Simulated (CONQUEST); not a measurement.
GaSb under changes of volume

One of the cells (28.625 Å³/atom); the others are scaled copies at fixed shape and fractional positions:

```
Sb Ga
1.0
     4.32608    0.00000    0.00000
     0.00000    4.32608    0.00000
     0.00000    0.00000    6.11800
Sb Ga
2 2
Direct
  0.00000 0.50000 0.25000
  0.50000 0.00000 0.75000
  0.00000 0.00000 0.00000
  0.50000 0.50000 0.50000
```

| Quantity | Value |
| --- | --- |
| Program | CONQUEST 1.3 |
| Functional | PBEsol |
| Potentials or basis | PseudoDojo NC PBEsol, DZP, grid of 48 × 48 × 60 points |
| k mesh | 6 × 6 × 5 |
| Occupations | fermi-dirac, width 0.05 eV |
| Spin | no spin polarisation |

```tsv
volume (Å³/atom)	energy over the lowest point (meV/atom)	pressure (GPa)	gap on the mesh (eV)
26.907	20.08	4.0	0.48
27.480	8.64	2.5	0.31
28.052	?	?	?
28.625	0.00	0.1	none
29.197	1.39	-0.9	none
29.770	6.05	-1.8	none
30.342	14.25	-2.7	none
```

**Question.** What does the run at 28.052 Å³/atom give?

**Answer.** Energy over the lowest point 2.20 meV/atom; pressure 1.2 GPa; gap on the mesh 0.15 eV.

Worked out: A Birch-Murnaghan fit of order 3 (a polynomial in V^(-2/3)) to the other rows has its minimum at 28.68 Å³/atom with B0 = V·E''(V) = 53 GPa and B' = 4.4. It gives 2.21 meV/atom at 28.052 Å³/atom, against the run's 2.20, and -dE/dV = 1.2 GPa, against 1.2.

Energies are extrapolated to zero smearing.

Caveats: the basis of atomic orbitals isn't converged, which shifts pressures, moduli and gaps; the run breaks the cell's symmetry a little; spin-orbit coupling is left out, which moves the levels of the heavy elements (some runs); an odd mesh through Γ misses points on the zone boundary, where band edges often lie (some runs).

A gap of «none» marks a metal or a gap under the smearing width.

Cost: 7 timed runs behind this (PBEsol equation of state) took 66 to 76 s of wall time each (median 74 s), on one thread of AMD EPYC 7R43 (Zen 3). Launch command: `OMP_NUM_THREADS=1 Conquest`. The hosts were shared, so the times are rough.
